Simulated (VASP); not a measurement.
Wanted: the native input for a VASP 6.6.1 run.

```
Task                   : electron localisation function
Functional             : BEEF-vdW
Potentials or basis    : VASP PAW PBE potentials, release 64 (Ta_pv, N, C)
Cutoff                 : 520 eV
k mesh                 : 8 × 8 × 8
Occupations            : gaussian, width 0.05 eV
Spin                   : no spin polarisation
Further INCAR settings : ALGO = Fast; EDIFF = 1e-07
```

The structure of Ta2CN lies in POSCAR:

```
Ta2CN
1.0
   -2.2236160000      2.2236160000      4.4876280000
    2.2236160000     -2.2236160000      4.4876280000
    2.2236160000      2.2236160000     -4.4876280000
Ta N C
4 2 2
Direct
    0.5095740000      0.0095740000      0.5000000000
    0.9904260000      0.4904260000      0.5000000000
    0.2404260000      0.2404260000      0.0000000000
    0.7595740000      0.7595740000      0.0000000000
    0.2500000000      0.7500000000      0.5000000000
    0.5000000000      0.5000000000      0.0000000000
    0.7500000000      0.2500000000      0.5000000000
    0.0000000000      0.0000000000      0.0000000000
```

The cell comes from a database or a generator and needn't be the stable form of this composition.

These files were run (other wordings do the same):

INCAR

```
SYSTEM = Ta2CN
  ALGO = Fast
  EDIFF = 1E-7
  ENCUT = 520
  GGA = BF
  ISIF = 2
  ISMEAR = 0
  LASPH = .TRUE.
  LCHARG = .TRUE.
  LELF = .TRUE.
  LREAL = .FALSE.
  LUSE_VDW = .TRUE.
  LWAVE = .FALSE.
  NELM = 80
  PREC = Accurate
  SIGMA = 0.05
  ZAB_VDW = -1.8867
```

KPOINTS

```
k-points
0
G
  8 8 8
  0 0 0
```

Potentials or basis: VASP PAW PBE potentials, release 64 (Ta_pv, N, C).

Launch:

```sh
$ cat potpaw_PBE.64/Ta_pv/POTCAR potpaw_PBE.64/N/POTCAR potpaw_PBE.64/C/POTCAR > POTCAR
$ mpirun -np 1 vasp_std > vasp.out
```

Results of the run:

- Pressure: -0.3 GPa
- Largest force: 0.025 eV/Å
- Band gap on the k mesh: none (metal or under the smearing width)

Caveat: the PAW data sets were made with another functional, which shifts forces and pressure a little.

Wall time 4.9 min on 1 thread of Intel(R) Xeon(R) 6975P-C (Granite Rapids), with other jobs on the host, peak memory 0.73 GiB.
